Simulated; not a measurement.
BeS: the effect of functional

Crystal: BeS.

```
S Be
1.0
     0.00000    2.42500    2.42500
     2.42500    0.00000    2.42500
     2.42500    2.42500    0.00000
S Be
1 1
Direct
  0.75000 0.75000 0.75000
  0.00000 0.00000 0.00000
```

Alike in all runs:

* Program: an electronic-structure code
* Task: band structure
* Potentials or basis: all-electron LAPW, scalar-relativistic
* Basis error allowed: 0.001 eV/atom
* k mesh: 9 × 9 × 9
* Occupations: fermi-dirac, width 0.05 eV
* Spin: no spin polarisation

```csv
functional,cutoff,gap on the mesh (eV),pressure (GPa)
LDA,226 eV (chosen from the basis error),?,?
PBEsol,225 eV (chosen from the basis error),3.02,-0.8
r2SCAN,225 eV (chosen from the basis error),3.66,1.2
```

Question: What does the run with functional LDA give?

Answer: gap on the mesh 3.00 eV; pressure -3.2 GPa.

Caveats: the mesh misses the band edges, which the band path finds closer together.

Runs at the PBE level aren't shown here.

Wall time of the runs with 2 atoms in the input: PBEsol band structure, 1.9 s; LDA band structure, 2.4 s; r2SCAN band structure, 2.5 s. They ran on one thread of AMD EPYC 9B45 (Zen 5). Each time covers all that its run computed. The hosts were shared, and the program was a development build.
